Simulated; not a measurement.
Input, command and steps of a relaxation.

```yaml
crystal:
  lattice:
    - [9.9288934647, 0.0, 9.9288934647]
    - [9.9288934647, 9.9288934647, 0.0]
    - [0.0, 9.9288934647, 9.9288934647]
  atoms:
    - { symbol: Cd, position: [0.0, 0.0, 0.0] }
    - { symbol: Cd, position: [0.0, 0.3333333333, 0.0] }
    - { symbol: Cd, position: [0.0, 0.6666666667, 0.0] }
    - { symbol: Cd, position: [0.3333333333, 0.0, 0.0] }
    - { symbol: Cd, position: [0.3312738074, 0.3354238421, -0.0028170409], spin: 0.2 }
    - { symbol: Cd, position: [0.3333333333, 0.6666666667, 0.0] }
    - { symbol: Cd, position: [0.6666666667, 0.0, 0.0] }
    - { symbol: Cd, position: [0.6666666667, 0.3333333333, 0.0] }
    - { symbol: Cd, position: [0.6666666667, 0.6666666667, 0.0] }
    - { symbol: Cd, position: [0.0, 0.0, 0.3333333333] }
    - { symbol: Cd, position: [-0.0120514934, 0.3351073333, 0.3361105526], spin: 0.2 }
    - { symbol: Cd, position: [0.0, 0.6666666667, 0.3333333333] }
    - { symbol: Cd, position: [0.3452443262, 0.005443324, 0.3242773837], spin: 0.2 }
    - { symbol: Cd, position: [0.3375538979, 0.3319710077, 0.3305778232], spin: 0.2 }
    - { symbol: Cd, position: [0.3333333333, 0.6666666667, 0.3333333333] }
    - { symbol: Cd, position: [0.6666666667, 0.0, 0.3333333333] }
    - { symbol: Cd, position: [0.6666666667, 0.3333333333, 0.3333333333] }
    - { symbol: Cd, position: [0.6666666667, 0.6666666667, 0.3333333333] }
    - { symbol: Cd, position: [0.0, 0.0, 0.6666666667] }
    - { symbol: Cd, position: [0.0, 0.3333333333, 0.6666666667] }
    - { symbol: Cd, position: [0.0, 0.6666666667, 0.6666666667] }
    - { symbol: Cd, position: [0.3333333333, 0.0, 0.6666666667] }
    - { symbol: Cd, position: [0.3333333333, 0.3333333333, 0.6666666667] }
    - { symbol: Cd, position: [0.3333333333, 0.6666666667, 0.6666666667] }
    - { symbol: Cd, position: [0.6666666667, 0.0, 0.6666666667] }
    - { symbol: Cd, position: [0.6666666667, 0.3333333333, 0.6666666667] }
    - { symbol: Cd, position: [0.6666666667, 0.6666666667, 0.6666666667] }
    - { symbol: As, position: [0.2610389379, 0.2455838914, 0.2470728806], spin: 0.2 }
    - { symbol: Te, position: [0.25, 0.5833333333, 0.25] }
    - { symbol: Te, position: [0.25, 0.9166666667, 0.25] }
    - { symbol: Te, position: [0.5833333333, 0.25, 0.25] }
    - { symbol: Te, position: [0.5833333333, 0.5833333333, 0.25] }
    - { symbol: Te, position: [0.5833333333, 0.9166666667, 0.25] }
    - { symbol: Te, position: [0.9166666667, 0.25, 0.25] }
    - { symbol: Te, position: [0.9166666667, 0.5833333333, 0.25] }
    - { symbol: Te, position: [0.9166666667, 0.9166666667, 0.25] }
    - { symbol: Te, position: [0.25, 0.25, 0.5833333333] }
    - { symbol: Te, position: [0.25, 0.5833333333, 0.5833333333] }
    - { symbol: Te, position: [0.25, 0.9166666667, 0.5833333333] }
    - { symbol: Te, position: [0.5833333333, 0.25, 0.5833333333] }
    - { symbol: Te, position: [0.5833333333, 0.5833333333, 0.5833333333] }
    - { symbol: Te, position: [0.5833333333, 0.9166666667, 0.5833333333] }
    - { symbol: Te, position: [0.9166666667, 0.25, 0.5833333333] }
    - { symbol: Te, position: [0.9166666667, 0.5833333333, 0.5833333333] }
    - { symbol: Te, position: [0.9166666667, 0.9166666667, 0.5833333333] }
    - { symbol: Te, position: [0.25, 0.25, 0.9166666667] }
    - { symbol: Te, position: [0.25, 0.5833333333, 0.9166666667] }
    - { symbol: Te, position: [0.25, 0.9166666667, 0.9166666667] }
    - { symbol: Te, position: [0.5833333333, 0.25, 0.9166666667] }
    - { symbol: Te, position: [0.5833333333, 0.5833333333, 0.9166666667] }
    - { symbol: Te, position: [0.5833333333, 0.9166666667, 0.9166666667] }
    - { symbol: Te, position: [0.9166666667, 0.25, 0.9166666667] }
    - { symbol: Te, position: [0.9166666667, 0.5833333333, 0.9166666667] }
    - { symbol: Te, position: [0.9166666667, 0.9166666667, 0.9166666667] }
  host:
    lattice:
      - [0.0, 3.3096311549, 3.3096311549]
      - [3.3096311549, 0.0, 3.3096311549]
      - [3.3096311549, 3.3096311549, 0.0]
    atoms:
      - { symbol: Cd, position: [0.0, 0.0, 0.0] }
      - { symbol: Te, position: [0.75, 0.75, 0.75] }
basis:
  ecutwfc: 420
  xc_grid: 2
kpoints:
  mp_grid: { grid: [2, 2, 2], shift: [0.0, 0.0, 0.0] }
hamiltonian:
  xc: pbe
scf:
  occupations: { method: gaussian, width: 0.01 }
output:
  forces: true
  stress: false
  eigenvalues: true
  populations: true
  charged_corrections:
    defect_position: [0.25, 0.25, 0.25]
    epsilon: [[12.6022, 0.0, 0.0], [0.0, 12.6022, 0.0], [0.0, 0.0, 12.6022]]
  write_density: true
  write_potential: true
  elf: true
  volumetric_format: npy
magnetization:
  spin_polarized: true
relax:
  adjacent_minimum: "off"
  f_tol: 0.025
  max_steps: 45
```

```bash
dft run input.yaml --threads 8 --pin off --max-ram 20480MiB --backend cpu --events-out ev --progress --plain --runs-dir out
```

Level of theory: DFT PBE, scalar-relativistic, plane waves, PAW.

The cell holds a point defect: As on a Te site (c), neutral.

Of 4 frames 3 are shown, positions in Å and forces in eV/Å; the SCF threshold varies from step to step.

```xyz
54
Lattice="9.9289 0.0000 9.9289 9.9289 9.9289 0.0000 0.0000 9.9289 9.9289" Properties=species:S:1:pos:R:3:forces:R:3 pbc="T T T" step=1 free_energy_over_end_meV_per_atom=10.86
Cd    0.0000    0.0000    0.0000    0.0129   -0.0200    0.0172
Cd    3.3096    3.3096    0.0000    0.0572   -0.0366   -0.0180
Cd    6.6193    6.6193    0.0000    0.0226   -0.0315    0.0017
Cd    3.3096    0.0000    3.3096   -0.0661    0.0357    0.0258
Cd    6.6196    3.3024    3.2612   -0.4068    0.4213    0.5205
Cd    9.9289    6.6193    3.3096   -0.0201    0.0310    0.0030
Cd    6.6193    0.0000    6.6193    0.0220   -0.0192   -0.0161
Cd    9.9289    3.3096    6.6193    0.0090   -0.0101   -0.0124
Cd   13.2385    6.6193    6.6193    0.0038   -0.0029   -0.0082
Cd    0.0000    3.3096    3.3096    0.0113   -0.0656    0.0881
Cd    3.2076    6.6645    3.2175    0.5295   -0.2073    0.4539
Cd    6.6193    9.9289    3.3096    0.0267   -0.0133    0.0527
Cd    3.4819    3.2738    6.6476   -0.2097    0.7203   -0.7007
Cd    6.6476    6.5784    6.6338   -0.5743   -0.2046   -0.5057
Cd    9.9289    9.9289    6.6193    0.0044    0.0346   -0.0839
Cd    6.6193    3.3096    9.9289    0.0063    0.0074    0.0298
Cd    9.9289    6.6193    9.9289   -0.0222    0.0470   -0.0290
Cd   13.2385    9.9289    9.9289   -0.0272    0.0032   -0.0024
Cd    0.0000    6.6193    6.6193    0.0258   -0.0702    0.0562
Cd    3.3096    9.9289    6.6193    0.0639   -0.0117    0.0356
Cd    6.6193   13.2385    6.6193    0.0120   -0.0121    0.0051
Cd    3.3096    6.6193    9.9289   -0.0496   -0.0016   -0.0541
Cd    6.6193    9.9289    9.9289   -0.0504    0.0041   -0.0430
Cd    9.9289   13.2385    9.9289    0.0191    0.0701   -0.0515
Cd    6.6193    6.6193   13.2385   -0.0046   -0.0134    0.0111
Cd    9.9289    9.9289   13.2385   -0.0164    0.0230   -0.0210
Cd   13.2385   13.2385   13.2385    0.0083    0.0039    0.0047
As    5.0302    4.8915    5.0450    0.0730    0.0396   -0.0983
Te    8.2741    8.2741    4.9644   -0.0039   -0.0100    0.0226
Te   11.5837   11.5837    4.9644    0.1066    0.0812    0.1073
Te    8.2741    4.9644    8.2741    0.1298   -0.1150    0.1272
Te   11.5837    8.2741    8.2741    0.0045   -0.0119    0.0236
Te   14.8933   11.5837    8.2741    0.2902   -0.3655    0.3661
Te   11.5837    4.9644   11.5837   -0.1161   -0.1784   -0.1185
Te   14.8933    8.2741   11.5837    0.0248   -0.0034   -0.0030
Te   18.2030   11.5837   11.5837   -0.0118    0.0146   -0.0293
Te    4.9644    8.2741    8.2741    0.0480   -0.0090   -0.0091
Te    8.2741   11.5837    8.2741   -0.0028   -0.0078    0.0157
Te   11.5837   14.8933    8.2741    0.1069   -0.1182   -0.0826
Te    8.2741    8.2741   11.5837    0.0192   -0.0076    0.0074
Te   11.5837   11.5837   11.5837    0.0027   -0.0200    0.0089
Te   14.8933   14.8933   11.5837    0.0092   -0.0057    0.0026
Te   11.5837    8.2741   14.8933   -0.0045    0.0002    0.0561
Te   14.8933   11.5837   14.8933   -0.0102    0.0019   -0.0084
Te   18.2030   14.8933   14.8933   -0.0042    0.0135   -0.0150
Te    4.9644   11.5837   11.5837   -0.0514   -0.0708   -0.0828
Te    8.2741   14.8933   11.5837    0.0464    0.0380   -0.0543
Te   11.5837   18.2030   11.5837    0.0037    0.0012   -0.0019
Te    8.2741   11.5837   14.8933   -0.0142    0.0153   -0.0008
Te   11.5837   14.8933   14.8933    0.0010   -0.0050    0.0050
Te   14.8933   18.2030   14.8933    0.0078   -0.0018    0.0038
Te   11.5837   11.5837   18.2030   -0.0163    0.0143   -0.0008
Te   14.8933   14.8933   18.2030   -0.0102    0.0064    0.0046
Te   18.2030   18.2030   18.2030   -0.0154    0.0224   -0.0058
54
Lattice="9.9289 0.0000 9.9289 9.9289 9.9289 0.0000 0.0000 9.9289 9.9289" Properties=species:S:1:pos:R:3:forces:R:3 pbc="T T T" step=3 free_energy_over_end_meV_per_atom=0.00
Cd    0.0031   -0.0023    0.0015    0.0012   -0.0012   -0.0025
Cd    3.3091    3.3002    0.0188   -0.0036    0.0148    0.0049
Cd    6.6294    6.6208    0.0193   -0.0148    0.0035    0.0039
Cd    3.3040    0.0211    3.3069    0.0077   -0.0034    0.0012
Cd    6.4868    3.4435    3.4339    0.0022   -0.0029    0.0081
Cd    9.9106    6.6241    3.3044    0.0017   -0.0049    0.0034
Cd    6.6287    0.0144    6.6260   -0.0028   -0.0031   -0.0087
Cd    9.9125    3.3018    6.6260    0.0007    0.0050   -0.0095
Cd   13.2421    6.6161    6.6180    0.0026   -0.0024   -0.0012
Cd    0.0246    3.2994    3.3103    0.0082    0.0192   -0.0018
Cd    3.4416    6.4880    3.4352   -0.0014    0.0049    0.0010
Cd    6.6296    9.9071    3.3077   -0.0180   -0.0082   -0.0011
Cd    3.4690    3.4385    6.4874   -0.0124    0.0006    0.0000
Cd    6.4888    6.4796    6.4830   -0.0015   -0.0012    0.0006
Cd    9.9316    9.9303    6.5983    0.0040   -0.0046    0.0216
Cd    6.6295    3.3010    9.9152   -0.0042    0.0058    0.0028
Cd    9.9257    6.6054    9.9247    0.0128    0.0052    0.0121
Cd   13.2483    9.9289    9.9277   -0.0040   -0.0096    0.0088
Cd    0.0253    6.6172    6.6276    0.0079    0.0052   -0.0211
Cd    3.3104    9.9064    6.6271   -0.0042   -0.0089   -0.0199
Cd    6.6217   13.2367    6.6195   -0.0058    0.0046   -0.0058
Cd    3.3050    6.6208    9.9051    0.0061   -0.0010    0.0037
Cd    6.6033    9.9267    9.9250    0.0220   -0.0046    0.0029
Cd    9.9332   13.2564    9.9236    0.0043   -0.0231    0.0034
Cd    6.6192    6.6155   13.2406    0.0015   -0.0017    0.0039
Cd    9.9239    9.9337   13.2520    0.0142   -0.0145   -0.0019
Cd   13.2424   13.2387   13.2403    0.0024   -0.0006    0.0043
As    4.9674    4.9662    4.9558    0.0036   -0.0025    0.0062
Te    8.2564    8.2510    4.9861   -0.0003   -0.0048   -0.0084
Te   11.6123   11.6063    4.9900    0.0060    0.0006   -0.0068
Te    8.2556    4.9788    8.2556   -0.0095   -0.0023   -0.0111
Te   11.5828    8.2737    8.2738   -0.0036    0.0012   -0.0063
Te   14.8829   11.5953    8.2618   -0.0020    0.0170   -0.0158
Te   11.6033    4.9810   11.6009    0.0018   -0.0060    0.0029
Te   14.8767    8.2558   11.6003    0.0078   -0.0088    0.0090
Te   18.2074   11.5816   11.5905    0.0037   -0.0022   -0.0130
Te    4.9885    8.2485    8.2516   -0.0053   -0.0059   -0.0002
Te    8.2789   11.5799    8.2747   -0.0001   -0.0006    0.0036
Te   11.6131   14.8664    8.2485    0.0071    0.0039    0.0001
Te    8.2762    8.2742   11.5828   -0.0079    0.0014   -0.0022
Te   11.5829   11.5823   11.5835   -0.0041    0.0082   -0.0030
Te   14.8945   14.8923   11.5764    0.0030   -0.0026   -0.0071
Te   11.6038    8.2546   14.8736    0.0028   -0.0040    0.0038
Te   14.8961   11.5743   14.8940    0.0004   -0.0031   -0.0010
Te   18.2130   14.8907   14.8947    0.0038    0.0018   -0.0031
Te    4.9867   11.5996   11.6022   -0.0074    0.0045    0.0076
Te    8.2593   14.8715   11.6015   -0.0035    0.0079    0.0069
Te   11.5893   18.1994   11.5851   -0.0037    0.0025   -0.0038
Te    8.2527   11.6045   14.8760   -0.0079    0.0102    0.0022
Te   11.5782   14.8922   14.8932   -0.0077   -0.0031    0.0027
Te   14.8946   18.2090   14.8933    0.0029    0.0063    0.0017
Te   11.5893   11.5815   18.2009   -0.0099   -0.0023    0.0088
Te   14.8961   14.8914   18.2101    0.0004   -0.0004    0.0061
Te   18.2076   18.1964   18.2014    0.0029    0.0097    0.0073
54
Lattice="9.9289 0.0000 9.9289 9.9289 9.9289 0.0000 0.0000 9.9289 9.9289" Properties=species:S:1:pos:R:3:forces:R:3 pbc="T T T" step=4 free_energy_over_end_meV_per_atom=0.00
Cd    0.0031   -0.0023    0.0015    0.0012   -0.0012   -0.0025
Cd    3.3091    3.3002    0.0188   -0.0036    0.0148    0.0049
Cd    6.6294    6.6208    0.0193   -0.0149    0.0035    0.0039
Cd    3.3040    0.0211    3.3069    0.0077   -0.0034    0.0012
Cd    6.4868    3.4435    3.4339    0.0023   -0.0029    0.0082
Cd    9.9106    6.6241    3.3044    0.0017   -0.0049    0.0035
Cd    6.6287    0.0144    6.6260   -0.0028   -0.0031   -0.0087
Cd    9.9125    3.3018    6.6260    0.0006    0.0050   -0.0095
Cd   13.2421    6.6161    6.6180    0.0026   -0.0023   -0.0012
Cd    0.0246    3.2994    3.3103    0.0082    0.0192   -0.0018
Cd    3.4416    6.4880    3.4352   -0.0014    0.0048    0.0012
Cd    6.6296    9.9071    3.3077   -0.0180   -0.0082   -0.0011
Cd    3.4690    3.4385    6.4874   -0.0123    0.0005    0.0000
Cd    6.4888    6.4796    6.4830   -0.0013   -0.0012    0.0007
Cd    9.9316    9.9303    6.5983    0.0040   -0.0046    0.0216
Cd    6.6295    3.3010    9.9152   -0.0042    0.0059    0.0028
Cd    9.9257    6.6054    9.9247    0.0129    0.0052    0.0121
Cd   13.2483    9.9289    9.9277   -0.0040   -0.0097    0.0088
Cd    0.0253    6.6172    6.6276    0.0079    0.0052   -0.0211
Cd    3.3104    9.9064    6.6271   -0.0042   -0.0089   -0.0198
Cd    6.6217   13.2367    6.6195   -0.0058    0.0046   -0.0058
Cd    3.3050    6.6208    9.9051    0.0061   -0.0010    0.0038
Cd    6.6033    9.9267    9.9250    0.0220   -0.0046    0.0029
Cd    9.9332   13.2564    9.9236    0.0043   -0.0232    0.0034
Cd    6.6192    6.6155   13.2406    0.0015   -0.0016    0.0039
Cd    9.9239    9.9337   13.2520    0.0143   -0.0145   -0.0018
Cd   13.2424   13.2387   13.2403    0.0024   -0.0005    0.0043
As    4.9674    4.9662    4.9558    0.0035   -0.0024    0.0059
Te    8.2564    8.2510    4.9861   -0.0003   -0.0048   -0.0085
Te   11.6123   11.6063    4.9900    0.0060    0.0006   -0.0068
Te    8.2556    4.9788    8.2556   -0.0096   -0.0023   -0.0111
Te   11.5828    8.2737    8.2738   -0.0036    0.0012   -0.0063
Te   14.8829   11.5953    8.2618   -0.0020    0.0170   -0.0158
Te   11.6033    4.9810   11.6009    0.0017   -0.0060    0.0029
Te   14.8767    8.2558   11.6003    0.0077   -0.0087    0.0089
Te   18.2074   11.5816   11.5905    0.0037   -0.0022   -0.0130
Te    4.9885    8.2485    8.2516   -0.0053   -0.0059   -0.0002
Te    8.2789   11.5799    8.2747   -0.0001   -0.0006    0.0036
Te   11.6131   14.8664    8.2485    0.0071    0.0039    0.0001
Te    8.2762    8.2742   11.5828   -0.0079    0.0014   -0.0023
Te   11.5829   11.5823   11.5835   -0.0041    0.0082   -0.0030
Te   14.8945   14.8923   11.5764    0.0029   -0.0026   -0.0071
Te   11.6038    8.2546   14.8736    0.0027   -0.0040    0.0037
Te   14.8961   11.5743   14.8940    0.0004   -0.0031   -0.0010
Te   18.2130   14.8907   14.8947    0.0038    0.0019   -0.0031
Te    4.9867   11.5996   11.6022   -0.0075    0.0046    0.0076
Te    8.2593   14.8715   11.6015   -0.0035    0.0079    0.0069
Te   11.5893   18.1994   11.5851   -0.0037    0.0025   -0.0039
Te    8.2527   11.6045   14.8760   -0.0079    0.0102    0.0021
Te   11.5782   14.8922   14.8932   -0.0077   -0.0031    0.0027
Te   14.8946   18.2090   14.8933    0.0029    0.0063    0.0017
Te   11.5893   11.5815   18.2009   -0.0099   -0.0023    0.0087
Te   14.8961   14.8914   18.2101    0.0004   -0.0004    0.0061
Te   18.2076   18.1964   18.2014    0.0029    0.0097    0.0073
```

It took 22 min on 8 threads of Intel(R) Xeon(R) Platinum 8259CL CPU @ 2.50GHz (Skylake/Cascade Lake) (shared host), peak memory 16 GiB.

Spin-orbit coupling is left out, which matters for the bands of heavy elements.